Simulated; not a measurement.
**Relaxation of MgCd3**

Aim: in MgCd3, a database entry, slightly rescaled, relax cell and atoms, then read levels, charges and fields where it ends.

Method: DFT, PBE, no spin polarisation, plane waves, PAW.

**What is known from experiment.**

The values concern bulk MgCd₃ in its ordered hexagonal phase, space group P6₃/mmc, and its transition to the disordered alloy. All are compiled in reference works. The ordered phase is known to span a range of compositions and degrees of order, so the values suit a general comparison rather than a fine test.

The elastic constants are C₁₁ = 59.2, C₃₃ = 50, C₁₂ = 37.2, C₁₃ = 29.7 and C₄₄ = 10.2 GPa [1]. Hexagonal symmetry fixes C₆₆ as half of C₁₁ − C₁₂, about 11 GPa, so both shear constants are small beside C₁₁ and C₃₃.

The atomic order-disorder transition is placed at 84 °C [2]. That temperature tests a free-energy model of the two states, not a single total energy. The energy of ordering, from disordered to ordered, is −0.315 kcal/g-atom [2], or about −1.3 kJ/g-atom; the heat is spread over a range of temperature. Another compiled value for the transition is 963 J/g-atom at 368.15 K, with 27 at.% of the second component; its source warns that it is probably too low [3]. Both energies belong beside the calculated difference between ordered and disordered alloys of equal composition, not beside a formation energy from the elements. Short-range order persisting above the transition makes the measured heat smaller than the difference between a perfectly ordered crystal and a fully random alloy.

Sources

[1] a printed reference work, on elastic constants of magnesium intermetallic compounds
[2] a printed reference work, on ordering energies of intermetallic compounds and solid solutions
[3] a printed reference work, on latent heats of intermetallic and metallurgical compounds

The runs below aren't set against these values.

## (1) The cell

Symmetry: P6_3/mmc, No. 194, hexagonal system. The conventional cell has a = 6.329 Å, b = 6.329 Å, c = 5.122 Å, α = 90.00°, β = 90.00°, γ = 120.00°. Mg (site symmetry -6m2) is surrounded by 12 Cd at 3.14 to 3.17 Å. Cd (site symmetry mm2) is surrounded by 4 Mg at 3.14 to 3.17 Å and 8 Cd at 3.15 to 3.17 Å.

In its conventional cell, by symmetry (the run takes the cell typed in the input):

```cif
data_structure
_symmetry_space_group_name_H-M 'P6_3/mmc'
_symmetry_Int_Tables_number 194
_cell_length_a 6.3294
_cell_length_b 6.3294
_cell_length_c 5.1225
_cell_angle_alpha 90.000
_cell_angle_beta 90.000
_cell_angle_gamma 120.000
_cell_volume 177.72
loop_
_atom_site_label
_atom_site_type_symbol
_atom_site_symmetry_multiplicity
_atom_site_Wyckoff_symbol
_atom_site_fract_x
_atom_site_fract_y
_atom_site_fract_z
_atom_site_occupancy
Mg1 Mg 2 c 0.33333 0.66667 0.25000 1
Cd1 Cd 6 h 0.83300 0.66600 0.25000 1
```

The first density is read from a saved solution for the starting cell.

## (2) The walk to rest

File input.yaml:

```yaml
crystal:
  lattice:
    - [6.329367, 0.0, 0.0]
    - [-3.164684, 5.481394, 0.0]
    - [0.0, 0.0, 5.122488]
  atoms:
    - { symbol: Mg, position: [0.3333, 0.6667, 0.25] }
    - { symbol: Mg, position: [0.6666, 0.3333, 0.75] }
    - { symbol: Cd, position: [0.833, 0.666, 0.25] }
    - { symbol: Cd, position: [0.167, 0.833, 0.75] }
    - { symbol: Cd, position: [0.334, 0.167, 0.25] }
    - { symbol: Cd, position: [0.167, 0.334, 0.75] }
    - { symbol: Cd, position: [0.833, 0.167, 0.25] }
    - { symbol: Cd, position: [0.666, 0.833, 0.75] }
  symmetry: { tolerance: 0.0003 }
kpoints:
  mp_grid: { grid: [5, 5, 5], shift: [0, 0, 0] }
magnetization:
  spin_polarized: false
scf:
  occupations: { method: cold, width: 0.0388 }
  lower_state_search: "off"
hamiltonian:
  pseudopotentials: { kind: paw }
  xc: pbe
basis:
  ecutwfc: 420
  fft_grid_basis: typed
relax:
  max_steps: 40
  cell: { p_target: 0.0 }
  f_tol: 0.03
output:
  forces: true
  stress: true
  eigenvalues: true
  bader: true
  populations: true
  elf: true
  write_potential: true
  volumetric_format: npy
  dos:
    e_range: [-12, 8]
    de: 0.05
    projected: { site_lists: { Cd: [Cd], Mg: [Mg] } }
checkpoint:
  read: saved_state
```

Started as:

```
$ dft run input.yaml --threads 2 --pin off --max-ram 2560MiB --backend cpu --events-out ev --progress --plain --runs-dir out
```

Standard output, shortened:

```text
Warning: the atoms were moved onto the symmetric positions of the space group found under crystal.symmetry.tolerance 3.0e-4 (fractional; no operation is sought that the atoms, as they stand in a round, miss by more than twice it, and no atom is moved by as much as it), and the run uses [...]
Warning: checkpoint.read: basis.xc_grid differs: saved 1, current 2 (points along each axis for each point of the dense box; where the key is left out runs that use forces, runs that use the stress, dielectric runs by a finite field, finite-displacement phonons, runs of [...]
Warning: RAYON_NUM_THREADS=2 ignored (pool sized by the plan → 2); use --threads N
[...]
Pseudopotentials: kind: paw
Pseudopotential: Mg, paw, valence charge 10, recommended cutoff 420 eV (normal), Mg.paw
Pseudopotential: Cd, paw, valence charge 20, recommended cutoff 420 eV (normal), Cd.paw
Functional definition: PBE
[...]
Crystal: 8 atoms, lattice volume = 177.718 Å³
Basis set: ecut = 420 eV, 3473 PW (Γ), exchange–correlation on 90×90×72 points (8 copies of the dense FFT grid, shifted against one another)
Bands: 84, of which v1, the nominal top of the filled ones, is band 70 counted from 1 (69 counted from 0)
Symmetry: 24 space group operations
Space group: P63/mmc (ITA 194), of the structure as read, at distance tolerance 1.7e-3 Å
k-points: 15 of 125
[...]
SCF iter   1: F=—  HF=-53374.840787 eV  |F-HF|=—  |Δ(HF+E_count)|=         —  Δρ=9.89e-4  dr2=1.99e-3  ethr=1.36e-6  ⟨swp⟩=3.1  Hψ=6550  notcnv=0
[...]
relax step   1: F+E_penalty+E_count = -53374.84039616 eV  Δ(F+E_penalty+E_count) = +0.000e0 eV  max|allowed force component| = 1.834e-3 eV/Å  Δτ_max = 0.0000 Å  P = -0.566 GPa  Ω = 177.718 Å³  (6 SCF iters, dr2 threshold 1.00e-7 eV, accepted)
[...]
relax step   2: F+E_penalty+E_count = -53374.90914784 eV  Δ(F+E_penalty+E_count) = -6.875e-2 eV  max|allowed force component| = 1.297e-2 eV/Å  Δτ_max = 0.0006 Å  P = +0.227 GPa  Ω = 175.032 Å³  energy of the carried Pulay correction = +7.968e-4 eV  (5 SCF iters, dr2 threshold 8.00e-7 eV, accepted)
[...]
relax step   3: F+E_penalty+E_count = -53374.88541888 eV  Δ(F+E_penalty+E_count) = +2.373e-2 eV  max|allowed force component| = 8.480e-2 eV/Å  Δτ_max = 0.0122 Å  P = -0.170 GPa  Ω = 178.109 Å³  energy of the carried Pulay correction = -9.305e-5 eV  (5 SCF iters, dr2 threshold 8.00e-7 eV, [...]
SCF iter   5: F=—  HF=-53374.927616 eV  |F-HF|=—  |Δ(HF+E_count)|=   5.07e-5  S|Δr|=    0.00e0  Δρ=1.41e-5  dr2=1.98e-7  ethr=4.23e-9  ⟨swp⟩=2.1  Hψ=2060  notcnv=0
```

## (3) The log goes on

The log, continued:

```text
SCF iter   6: F=—  HF=-53374.927616 eV  |F-HF|=—  |Δ(HF+E_count)|=   7.59e-8  S|Δr|=    0.00e0  Δρ=2.77e-6  dr2=9.74e-9  ethr=1.41e-10  ⟨swp⟩=2.0  Hψ=1925  notcnv=0
SCF iter   7: F=—  HF=-53374.927616 eV  |F-HF|=—  |Δ(HF+E_count)|=   1.94e-9  S|Δr|=    0.00e0  Δρ=5.83e-7  dr2=4.98e-10  ethr=6.96e-12  ⟨swp⟩=2.0  Hψ=2016  notcnv=0
SCF iter   8: F=-53374.927616 eV  HF=-53374.927616 eV  |F-HF|=2.91e-11  |Δ(HF+E_count)|=  5.09e-11  S|Δr|=    0.00e0  Δρ=1.38e-7  dr2=3.22e-11  ethr=1.00e-12  ⟨swp⟩=5.8  Hψ=5528  notcnv=0
SCF 4 converged in 8 iterations: F = -53374.927616 eV  dr2 = 3.22e-11
relax step   4: F+E_penalty+E_count = -53374.92761611 eV  Δ(F+E_penalty+E_count) = -1.847e-2 eV  max|allowed force component| = 2.658e-2 eV/Å  Δτ_max = 0.0018 Å  P = -0.159 GPa  Ω = 176.783 Å³  energy of the carried Pulay correction = +2.863e-4 eV  (8 SCF iters, accepted)
Crystal: 8 atoms, lattice volume = 176.230 Å³
Basis set: ecut = 420 eV, 3455 PW (Γ), exchange–correlation on 90×90×72 points (8 copies of the dense FFT grid, shifted against one another)
iter 1 solved again at ethr=3.70e-8 eV; its pass at ethr=3.10e-3 eV (dr2=5.18e-5 eV) is discarded
SCF iter   1: F=—  HF=-53374.928379 eV  |F-HF|=—  |Δ(HF+E_count)|=         —  Δρ=1.83e-4  dr2=8.54e-5  ethr=3.70e-8  ⟨swp⟩=3.0  Hψ=5064  notcnv=0
preconditioner: auto → Resta (q_TF=auto, 2.626 Å⁻¹)  ε∞=5.3  [insulator: Δε(μ)=0.102 eV  Ē_g=11.743 eV  σ=0.039 eV  W_gap=0.77  n_scr=46 (ndim 8)  ℏωp=24.4 eV  f_vac=0.000  D(μ)=2.46/eV (n_scr^D=8)  ε∞_Penn≈5.3]
SCF iter   2: F=—  HF=-53374.928379 eV  |F-HF|=—  |Δ(HF+E_count)|=   2.79e-7  S|Δr|=    0.00e0  Δρ=7.23e-5  dr2=1.50e-5  ethr=3.70e-8  ⟨swp⟩=2.0  Hψ=1834  notcnv=0
SCF iter   3: F=—  HF=-53374.928374 eV  |F-HF|=—  |Δ(HF+E_count)|=   4.88e-6  S|Δr|=    0.00e0  Δρ=2.64e-5  dr2=1.86e-6  ethr=1.07e-8  ⟨swp⟩=2.0  Hψ=1377  notcnv=0
SCF iter   4: F=-53374.928374 eV  HF=-53374.928374 eV  |F-HF|=1.07e-8  |Δ(HF+E_count)|=   4.70e-7  S|Δr|=    0.00e0  Δρ=5.65e-6  dr2=3.78e-8  ethr=4.80e-11  ⟨swp⟩=6.7  Hψ=8130  notcnv=0
SCF 5 converged in 4 iterations: F = -53374.928374 eV  dr2 = 3.78e-8
relax step   5: F+E_penalty+E_count = -53374.92837365 eV  Δ(F+E_penalty+E_count) = -7.575e-4 eV  max|allowed force component| = 5.629e-3 eV/Å  Δτ_max = 0.0031 Å  P = -0.017 GPa  Ω = 176.230 Å³  energy of the carried Pulay correction = +4.486e-4 eV  (4 SCF iters, dr2 threshold 6.72e-8 eV, accepted)
Initial wavefunctions: pseudopotential atomic-orbital guess (no wavefunctions were taken with the density)
iter 1 solved again at ethr=6.09e-9 eV; its pass at ethr=3.10e-3 eV (dr2=8.53e-6 eV) is discarded
SCF iter   1: F=—  HF=-53374.927740 eV  |F-HF|=—  |Δ(HF+E_count)|=         —  Δρ=8.69e-5  dr2=2.08e-6  ethr=6.09e-9  ⟨swp⟩=4.5  Hψ=8135  notcnv=0
preconditioner: auto → Resta (q_TF=auto, 2.626 Å⁻¹)  ε∞=5.3  [insulator: Δε(μ)=0.102 eV  Ē_g=11.747 eV  σ=0.039 eV  W_gap=0.77  n_scr=46 (ndim 8)  ℏωp=24.4 eV  f_vac=0.000  D(μ)=2.46/eV (n_scr^D=8)  ε∞_Penn≈5.3]
SCF iter   2: F=—  HF=-53374.927772 eV  |F-HF|=—  |Δ(HF+E_count)|=   3.24e-5  S|Δr|=    0.00e0  Δρ=4.44e-5  dr2=5.34e-7  ethr=1.49e-9  ⟨swp⟩=2.3  Hψ=1983  notcnv=0
SCF iter   3: F=—  HF=-53374.927775 eV  |F-HF|=—  |Δ(HF+E_count)|=   2.25e-6  S|Δr|=    0.00e0  Δρ=4.95e-6  dr2=1.25e-8  ethr=3.81e-10  ⟨swp⟩=2.0  Hψ=1834  notcnv=0
SCF iter   4: F=—  HF=-53374.927775 eV  |F-HF|=—  |Δ(HF+E_count)|=   1.44e-8  S|Δr|=    0.00e0  Δρ=8.55e-7  dr2=5.50e-10  ethr=8.93e-12  ⟨swp⟩=2.0  Hψ=2194  notcnv=0
SCF iter   5: F=-53374.927775 eV  HF=-53374.927775 eV  |F-HF|=0.00e0  |Δ(HF+E_count)|=  8.73e-10  S|Δr|=    0.00e0  Δρ=1.21e-7  dr2=2.60e-11  ethr=1.00e-12  ⟨swp⟩=6.4  Hψ=5330  notcnv=0
SCF 6 converged in 5 iterations: F = -53374.927775 eV  dr2 = 2.60e-11
relax step   6: F+E_penalty+E_count = -53374.92777462 eV  Δ(F+E_penalty+E_count) = +5.990e-4 eV  max|allowed force component| = 5.625e-3 eV/Å  Δτ_max = 0.0000 Å  P = -0.020 GPa  Ω = 176.230 Å³  stress off target by 2.59e-2 GPa  SCF on the basis re-selected at this cell (its energy is not comparable with the rows above)  (5 SCF iters)
basis re-selected at this cell: Δ(F+E_penalty+E_count) = +5.990e-4 eV, ΔP = -0.003 GPa vs the last step (what re-selecting the basis moved, of the pressure what is left beyond the Pulay correction that the steps carried, after the strain that the cell walked since its last selection, with what the two solves' SCF thresholds leave and, on support functions, any second-order correction that the steps lacked; it is no measure of the basis error at this ecutwfc). This SCF's stress stands 2.59e-2 GPa from its target on what of the cell is left free (relax.cell.stress_tol is 5.00e-2 GPa) and its largest allowed force component is 5.62e-3 eV/Å (relax.f_tol is 3.00e-2 eV/Å): within both
SCF converged after 5 iterations
Stability not checked: this state was not tested for a lower state beside it, because cold or Methfessel-Paxton smearing, or corrected tetrahedra, fill the levels in a way that the test cannot read (fill_not_monotonic; see scf.lower_state_search)
Free energy (F): -53374.927775 eV
Harris-Foulkes:  -53374.927775 eV  (|F-HF|=0.00e0)
Internal energy: -53374.926814 eV  (E = F + TS)
E sigma→0 (E₀):  -53374.927454 eV
Entropy (-TS):   -0.000960 eV (-0.120 meV/atom)
Fermi energy:    12.367863 eV
--- Per-component energies (eV) ---
  E_band       = -3237.569862
  E_kinetic    = 3178.174896
  E_local      = -21950.223955  (includes V_loc(G=0)·N_el)
  E_nonlocal   = 381.538144
  E_hartree    = 9922.317921
  E_xc         = -1120.694831
  E_vxc        = -1407.825320  (∫ρ·V_xc dr)
  E_paw        = -25075.663115  (= ΣΔE_a)
  E_vpaw       = -3283.869509  (= ΣTr[D̂ρ^β])
  E_aug_tail   = 0.000062  (compensation charges beyond the density's cutoff)
  E_ewald      = -18710.375938
  E_smearing   = -0.000960  (= −TS)
  E_closure    = 0.000000  (closes the sum)
  Σ components = -53374.927775   (vs F -53374.927775, Δ=0.00e0)
--- Forces (eV/Å), atoms counted from 1 ---
  atom   1  Mg     0.00000000    -0.00000000     0.00000000
  atom   2  Mg     0.00000000     0.00000000     0.00000000
  atom   3  Cd     0.00000000    -0.00562467     0.00000000
  atom   4  Cd     0.00487111    -0.00281234    -0.00000000
  atom   5  Cd     0.00487111     0.00281234     0.00000000
  atom   6  Cd    -0.00000000     0.00562467     0.00000000
  atom   7  Cd    -0.00487111     0.00281234     0.00000000
  atom   8  Cd    -0.00487111    -0.00281234    -0.00000000
  max |Σ_I F_I| component: 1.60e-17 eV/Å
--- Stress (GPa, compression-positive) ---
       -0.017333       0.000000       0.000000
       -0.000000      -0.017333       0.000000
       -0.000000       0.000000      -0.025925
  P = ⅓ Tr σ = -0.0202 GPa (-0.202 kbar)
--- Band table (eV; the first three rows and the last of 15) ---
  k-point 0: bands = ["-90.7226", "-90.7214", "-90.7206", "-90.7206", "-90.7200", "-90.7200", "-64.3144", "-64.3143", "-51.7839", "-51.7807", "-51.7788", "-51.7788", "-51.7776", "-51.7776", "-51.7745", "-51.7681", "-51.7676", "-51.7676", "-51.7626", "-51.7589", "-51.7589", "-51.7570", "-51.7544", "-51.7544", "-51.7542", "-51.7542", "-31.0781", "-31.0779", "-31.0629", "-31.0629", "-31.0627", "-31.0627", "2.6545", "2.7697", "2.7889", "2.7889", "2.7950", "2.8842", "2.9879", "2.9879", "3.0856", "3.0856", "3.2509", "3.2915", "3.2915", "3.3026", "3.3325", "3.4557", "3.4557", "3.5458", "3.5458", "3.6065", "3.6065", "3.7058", "3.7058", "3.7387", "3.7387", "3.8572", "3.8829", "3.8829", "3.9297", "4.0233", "4.0668", "9.6053", "9.7648", "9.7648", "9.7932", "9.8322", "9.8322", "9.8875", "11.1430", "14.7296", "14.7296", "15.0342", "15.0342", "15.2091", "15.4634", "15.5900", "15.5900", "16.6029", "16.6029", "16.6600", "17.7555", "19.5129"]
  k-point 1: bands = ["-90.7224", "-90.7215", "-90.7205", "-90.7205", "-90.7201", "-90.7201", "-64.3144", "-64.3143", "-51.7837", "-51.7814", "-51.7794", "-51.7794", "-51.7782", "-51.7782", "-51.7724", "-51.7676", "-51.7661", "-51.7661", "-51.7631", "-51.7593", "-51.7593", "-51.7585", "-51.7544", "-51.7544", "-51.7543", "-51.7543", "-31.0780", "-31.0779", "-31.0629", "-31.0629", "-31.0627", "-31.0627", "2.6657", "2.6998", "2.8004", "2.8155", "2.8155", "2.9683", "2.9683", "3.0269", "3.0414", "3.0414", "3.1131", "3.2125", "3.2125", "3.3100", "3.4306", "3.5278", "3.5278", "3.5575", "3.5575", "3.6498", "3.6498", "3.6825", "3.6825", "3.7050", "3.7050", "3.8551", "3.9545", "3.9545", "4.0318", "4.0636", "4.1053", "7.7691", "9.9909", "9.9909", "10.0007", "10.0007", "10.1054", "10.5394", "12.7245", "13.2623", "13.2623", "13.4993", "13.4993", "14.2599", "14.3243", "17.8151", "17.8151", "18.1312", "18.1312", "18.2266", "18.9797", "19.8078"]
  k-point 2: bands = ["-90.7221", "-90.7218", "-90.7204", "-90.7204", "-90.7202", "-90.7202", "-64.3144", "-64.3143", "-51.7832", "-51.7825", "-51.7799", "-51.7799", "-51.7793", "-51.7793", "-51.7678", "-51.7662", "-51.7645", "-51.7630", "-51.7630", "-51.7626", "-51.7606", "-51.7606", "-51.7544", "-51.7544", "-51.7543", "-51.7543", "-31.0780", "-31.0780", "-31.0628", "-31.0628", "-31.0628", "-31.0628", "2.6844", "2.6852", "2.8138", "2.8825", "2.8825", "2.9160", "2.9520", "2.9520", "2.9919", "2.9919", "3.0715", "3.0715", "3.2356", "3.3931", "3.4691", "3.5373", "3.5373", "3.5431", "3.5431", "3.6762", "3.6775", "3.6775", "3.6950", "3.6950", "3.8384", "3.8384", "3.9670", "3.9670", "4.0436", "4.0550", "4.8559", "6.0910", "10.5029", "10.5029", "10.5981", "10.5981", "10.6171", "10.8241", "11.8296", "11.8296", "12.0493", "12.0493", "13.1302", "13.1632", "15.6531", "18.7698", "20.1825", "20.1825", "20.4463", "20.5003", "20.5003", "20.8539"]
  k-point 14: bands = ["-90.7214", "-90.7213", "-90.7210", "-90.7209", "-90.7203", "-90.7202", "-64.3144", "-64.3144", "-51.7790", "-51.7784", "-51.7754", "-51.7749", "-51.7733", "-51.7725", "-51.7696", "-51.7692", "-51.7672", "-51.7662", "-51.7638", "-51.7638", "-51.7627", "-51.7608", "-51.7606", "-51.7601", "-51.7564", "-51.7562", "-31.0780", "-31.0780", "-31.0629", "-31.0629", "-31.0628", "-31.0628", "2.9299", "2.9301", "2.9712", "3.0066", "3.0318", "3.0880", "3.1032", "3.1110", "3.1502", "3.1888", "3.2431", "3.2434", "3.3054", "3.3607", "3.3680", "3.3769", "3.3923", "3.4255", "3.4641", "3.5065", "3.5137", "3.5570", "3.5738", "3.5904", "3.5993", "3.6433", "3.7330", "3.7512", "3.8644", "3.9364", "6.4123", "6.6435", "7.6027", "7.6614", "8.0831", "9.0020", "11.3335", "12.3780", "13.6133", "13.7919", "14.6684", "14.9148", "16.7970", "16.8347", "17.0138", "17.1764", "17.6079", "17.7834", "18.1204", "18.2510", "18.6989", "19.2383"]
--- Relaxed structure (5 steps of the walk, 4 accepted, 1 SCFs on fresh bases) ---
  F+E_penalty+E_count = -53374.92777462 eV   max|allowed force component| = 5.625e-3 eV/Å   (the final SCF, on the basis selected at the relaxed cell)
  cell:  # Å, volume = 176.2301 Å³
    - [6.181860274799227, 2.819474870073907e-7, -2.168153454396032e-34]
    - [-3.0909303815733002, 5.353647899648238, 6.091213343982378e-34]
    - [-1.7547315547973233e-34, 4.679284146126195e-34, 5.324894733588072]
  atoms:
    - { symbol: Mg, position: [0.33333333333333337, 0.6666666666666667, 0.25] }
    - { symbol: Mg, position: [0.6666666666666666, 0.33333333333333337, 0.7499999999999999] }
    - { symbol: Cd, position: [0.8329402856145932, 0.6658805712291865, 0.25] }
    - { symbol: Cd, position: [0.1670597143854068, 0.8329402856145932, 0.7499999999999999] }
    - { symbol: Cd, position: [0.3341194287708136, 0.16705971438540682, 0.25] }
    - { symbol: Cd, position: [0.1670597143854068, 0.33411942877081363, 0.7499999999999999] }
    - { symbol: Cd, position: [0.8329402856145931, 0.16705971438540682, 0.25] }
    - { symbol: Cd, position: [0.6658805712291864, 0.8329402856145932, 0.7499999999999999] }
--- Löwdin populations: 8 sites ---
  site symbol       q [e]
     0     Mg      9.3044
     1     Mg      9.3044
     2     Cd     19.5310
     3     Cd     19.5310
     4     Cd     19.5310
     5     Cd     19.5310
     6     Cd     19.5310
     7     Cd     19.5310
  spilling = 0.030037 (of n_electrons = 140.000000)
--- Bader charges: 8 sites ---
  site symbol  charge [e]  shift [e]
     0     Mg      1.3801     0.0001
     1     Mg      1.3801     0.0001
     2     Cd     -0.4600     0.0000
     3     Cd     -0.4601     0.0000
     4     Cd     -0.4600     0.0000
     5     Cd     -0.4600     0.0000
     6     Cd     -0.4601     0.0000
     7     Cd     -0.4600     0.0000
  estimated error of the sums over rays = 1.6e-4 e
```

Run time: 78 s. Hardware: 2 threads, shared host; peak memory 0.61 GiB.

The steps of the relaxation:

| step | energy from step 1 (eV/cell) | largest force component (eV/Å) | pressure (GPa) | volume (Å³) |
| --- | --- | --- | --- | --- |
| 1 | 0.0000 | 0.0018 | -0.57 | 177.72 |
| 2 | -0.0688 | 0.0130 | 0.23 | 175.03 |
| 3x | -0.0450 | 0.0848 | -0.17 | 178.11 |
| 4 | -0.0872 | 0.0266 | -0.16 | 176.78 |
| 5 | -0.0880 | 0.0056 | -0.02 | 176.23 |
| 6 | -0.0874 | 0.0056 | -0.02 | 176.23 |

Step 1 is the start. Step 6 repeats the geometry before on a plane-wave basis chosen anew for that cell, so the energy can jump there without any move; the table keeps such jumps. 1 step was tried and not accepted (marked x).

| input's cell | before | after | change |
| --- | --- | --- | --- |
| a (Å) | 6.329 | 6.182 | -2.3 % |
| b (Å) | 6.329 | 6.182 | -2.3 % |
| c (Å) | 5.122 | 5.325 | +4.0 % |
| volume (Å³/atom) | 22.21 | 22.03 | -0.8 % |

## (4) Density of states

States per cell by energy window, from dos.tsv and pdos.tsv (tetrahedra; eV from the Fermi level):

```csv
from,to,total,Cd s,Cd d,Mg s
-8.0,-7.0,1.04,0.78,0.05,0.20
-7.0,-6.0,1.22,0.93,0.06,0.21
-6.0,-5.0,1.67,1.25,0.08,0.28
-5.0,-4.0,1.97,1.44,0.08,0.29
-4.0,-3.0,2.21,1.43,0.08,0.35
-3.0,-2.0,2.45,1.20,0.06,0.43
-2.0,-1.0,3.30,1.12,0.06,0.45
-1.0,0.0,1.95,0.50,0.03,0.26
0.0,1.0,2.92,0.84,0.03,0.23
1.0,2.0,3.78,0.71,0.03,0.40
2.0,3.0,3.50,0.37,0.02,0.29
3.0,4.0,3.95,0.23,0.01,0.15
4.0,5.0,3.32,0.17,0.01,0.08
```

## (5) How the electrons are shared

Gathered by element (positive charge: electrons given up): Löwdin charges also hold the electrons that the projection spills.

| element | atoms | Bader charge (e) | Bader volume (Å³) | Löwdin charge (e) |
| --- | --- | --- | --- | --- |
| Mg | 2 | +1.38 | 8.7 | +0.70 |
| Cd | 6 | -0.46 | 26.5 | +0.47 |

Löwdin charges rest on a small set of atomic orbitals that misses 3.0 % of the electrons, so they need not add up to the cell's charge and can differ from Bader's even in sign.

[end of part 1 of 2]
